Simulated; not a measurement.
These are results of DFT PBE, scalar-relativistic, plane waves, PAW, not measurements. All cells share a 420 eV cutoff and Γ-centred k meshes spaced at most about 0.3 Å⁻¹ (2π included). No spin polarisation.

These are static total energies at zero pressure.

Task: Which of these relaxed structures of Y₂AlN₃ is the lowest in energy?
A.

```xyz
6
Lattice="3.3149 0.0000 0.0000 -1.6575 2.8708 0.0000 0.0000 0.0000 7.9776" Properties=species:S:1:pos:R:3 pbc="T T T"
Y     0.0000    1.9139    5.4396
Y     1.6575    0.9569    2.5380
Al    0.0000    0.0000    0.0000
N     0.0000    1.9139    1.1175
N     1.6575    0.9569    6.8601
N     0.0000    0.0000    3.9888
```

B.

```xyz
6
Lattice="5.5828 0.0000 0.0000 -2.7914 4.8348 0.0000 0.0000 0.0000 3.2066" Properties=species:S:1:pos:R:3 pbc="T T T"
Y     0.0000    3.2232    0.2533
Y     2.7914    1.6116    2.9533
Al    0.0000    0.0000    1.6033
N     1.8545    0.0000    1.6033
N    -0.9272    1.6060    1.6033
N     1.8641    3.2288    1.6033
```

C.

```xyz
12
Lattice="5.6162 -3.1312 0.0000 5.6162 3.1312 0.0000 0.0000 0.0000 5.1178" Properties=species:S:1:pos:R:3 pbc="T T T"
Y     7.3996    1.1457    4.8837
Y     3.8328    1.1457    4.8837
Y     3.8328   -1.1457    2.3248
Y     7.3996   -1.1457    2.3248
Al    5.6162   -2.1358    5.0251
Al    5.6162    2.1358    2.4662
N     7.2870    1.1481    2.1287
N     3.9454    1.1481    2.1287
N     3.9454   -1.1481    4.6876
N     7.2870   -1.1481    4.6876
N     5.6162   -2.3634    1.7896
N     5.6162    2.3634    4.3485
```

D.

```xyz
12
Lattice="3.6357 0.0000 0.0000 -1.8178 3.1486 0.0000 0.0000 0.0000 16.5363" Properties=species:S:1:pos:R:3 pbc="T T T"
Y     0.0000    2.0991    5.5759
Y     0.0000    2.0991   10.7935
Y     1.8178    1.0495    2.5254
Y     1.8178    1.0495   13.8441
Al    0.0000    2.0991    0.0589
Al    1.8178    1.0495    8.3270
N     0.0000    2.0991    1.9127
N     0.0000    2.0991    7.9024
N     0.0000    2.0991   13.1129
N     1.8178    1.0495    4.8448
N     1.8178    1.0495   10.1808
N     1.8178    1.0495   16.1705
```

E.

```xyz
6
Lattice="-1.6947 1.6947 6.8831 1.6947 -1.6947 6.8831 1.6947 1.6947 -6.8831" Properties=species:S:1:pos:R:3 pbc="T T T"
Y     0.0000    0.0000    9.0612
Y     0.0000    0.0000    4.7050
Al    0.0000    0.0000    0.0000
N     0.0000    0.0000   11.6873
N     0.0000    0.0000    6.8831
N     0.0000    0.0000    2.0789
```

Result: C. The next of these, A, lies 92 meV/atom higher. Forms: C Cmc2_1; A P-3m1; D P6_3mc; E I4/mmm; B P321. Counting N atoms around Al and Y (those within 1.25 times the shortest such distance or 1.15 times the sum of covalent radii; a plus sign parts nearer from farther groups; a slash parts the counts of unlike sites): C has Y 4+1, Al 4; A has Y 6, Al 6; D has Y 4/4+1, Al 1+3; E has Y 1+4+1, Al 2+4; B has Y 3+3, Al 3. Origin: A, B, D and E, invented; C, reached from a Materials Project cell. Shaken at random and relaxed again, A came back.

Cells without such a test can be saddle points. Some candidate types were left out of the draw beforehand, so a known form may be missing.
